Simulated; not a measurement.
Here is a calculation.

Contents of input.yaml:

```yaml
crystal:
  lattice:
    - [0.0, 3.095, 3.095]
    - [3.095, 0.0, 3.095]
    - [3.095, 3.095, 0.0]
  atoms:
    - { symbol: Sb, position: [0.0, 0.0, 0.0] }
    - { symbol: "Y", position: [0.5, 0.5, 0.5] }
kpoints:
  mp_grid: { grid: [6, 6, 6] }
scf:
  occupations: { method: fermi_dirac, width: 0.05 }
hamiltonian:
  xc: pbe
  pseudopotentials: { kind: all_electron, lapw: { basis_error: 0.001 } }
output: {}
phonons:
  method: fd
  supercell: [1, 1, 1]
```

Potentials or basis: all-electron LAPW, scalar-relativistic.

Run with:

```sh
$ dft run input.yaml --threads 1 --pin off --max-ram 3072MiB --backend cpu --events-out ev --progress --plain --runs-dir out
```

(1) Estimate the highest phonon frequency at Γ.

(2) Estimate the band gap on the k mesh.

Answers

(1) 159 cm⁻¹.

(2) none (metal or under the smearing width).

Caveat: a metal's response needs a denser mesh.

Run time: the PBE phonon run behind this needed 26 s of wall time on one thread of Arm Neoverse V2, with a peak memory of 0.3 GiB. The host was shared with other jobs. The program was a development build.
